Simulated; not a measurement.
## Will it converge? Ni

We look at Ni: a measured crystal structure (space group Fm-3m), with 1 atom per cell. Source: COD entry 9012963; the sample's temperature and pressure aren't taken into account, and it need not be the stable phase.

```
Ni
1.0
     0.00000    1.75850    1.75850
     1.75850    0.00000    1.75850
     1.75850    1.75850    0.00000
Ni
1
Direct
  0.00000 0.00000 0.00000
```

Site labels below count the atoms in this order, from 1.

Method: DFT, r2SCAN, PAW, plane waves, scalar-relativistic.

```json
{
  "Plane-wave cutoff": "500 eV",
  "k-point mesh": "13×13×13 (Γ-centred)",
  "Occupations": "Fermi–Dirac smearing, 0.05 eV",
  "Valence electrons": "18",
  "Spin": "collinear, starting moments Ni1 2.00 μB"
}
```

Site moments are integrals over atomic spheres and don't add up to the total.

The starting density is a sum of atomic densities. β is the mixing step of the charge; the magnetisation has a step of its own, which the program sets unless it is named.

r2SCAN tends to overstate moments and magnetic energies in itinerant metals. With one magnetic atom in the cell its copies can only be parallel; orders in a larger cell may lie lower. Only one magnetic start was run, with no search, so the state need not be the lowest.

Default run: converged in 16 iterations, spin-polarised, site moments Ni1 0.82 μB, total 0.75 μB per cell, no gap on the k-mesh. The search for lower states is off, and runs that name a mixer don't switch to direct minimisation.

Problem. Change to Broyden, β 1.0, history 4, no preconditioner (limit 60 iterations). Does it converge, and to what?

Solution. Converged in 27 iterations: the same free energy.

Problem. What happens with linear mixing, β 0.3, no preconditioner (limit 60 iterations)?

Solution. Converged in 54 iterations: the same free energy.

Problem. Outcome with 1 band beyond the filled ones (limit 60 iterations)?

Solution. Converged in 16 iterations: the same free energy.

Problem. Rank these settings by the iterations they needed, fewest first.
A. Broyden, β 1.0, history 4, no preconditioner
B. linear mixing, β 0.3, no preconditioner
C. Broyden, β 0.9, history 3, no preconditioner
D. Anderson, β 0.8, history 8, no preconditioner
E. 1 band beyond the filled ones

Solution. D (15), E (16), C (21), A (27), B (54).

Timing: 6 timed runs behind this took 3.3 to 8.6 s of wall time each (median 4 s), on 2 threads of Arm Neoverse V2. Launch command: `dft run input.yaml --threads 2 --pin off --max-ram 5120MiB --backend cpu --events-out ev --progress --plain --runs-dir out`. The hosts were shared with other jobs. The program was a development build.
